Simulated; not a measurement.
LiHg: what relativity and spin–orbit coupling change

```
CELL_PARAMETERS angstrom
3.28700 0.00000 0.00000
0.00000 3.28700 0.00000
0.00000 0.00000 3.28700
ATOMIC_POSITIONS crystal
Li 0.00000 0.00000 0.00000
Hg 0.50000 0.50000 0.50000
```

Atoms are numbered in the order listed.

The cell is COD entry 9008816, as deposited and not checked against the literature; nothing was relaxed.

One fixed cell is solved with PBE by all-electron LAPW under different relativistic treatments. Pressure is positive in compression.

Sampling and basis: a Γ-centred 12×12×12 k mesh, Fermi–Dirac smearing of 0.05 eV, basis error target 0.25 meV/atom, no spin polarisation.

```json
{"setting": "scalar-relativistic", "P (GPa)": "1.67"}
{"setting": "non-relativistic", "P (GPa)": "?"}
{"setting": "with spin–orbit coupling", "P (GPa)": "?"}
{"setting": "scalar-relativistic, point nuclei", "P (GPa)": "1.68"}
{"setting": "scalar-relativistic, inner shells corrected to Dirac", "P (GPa)": "1.70"}
```

Fill in "P (GPa)" for the row "with spin–orbit coupling".

0.92.

Give the missing entry: row "non-relativistic", column "P (GPa)".

6.83.

Run times: 5 timed runs behind this (inputs of 2 atoms) needed 14 s to 3 min of wall time each (median 17 s), on one thread of AMD EPYC 9R14 (Zen 4) or Arm Neoverse V1. The hosts were shared, so the times are rough. The program was a development build.
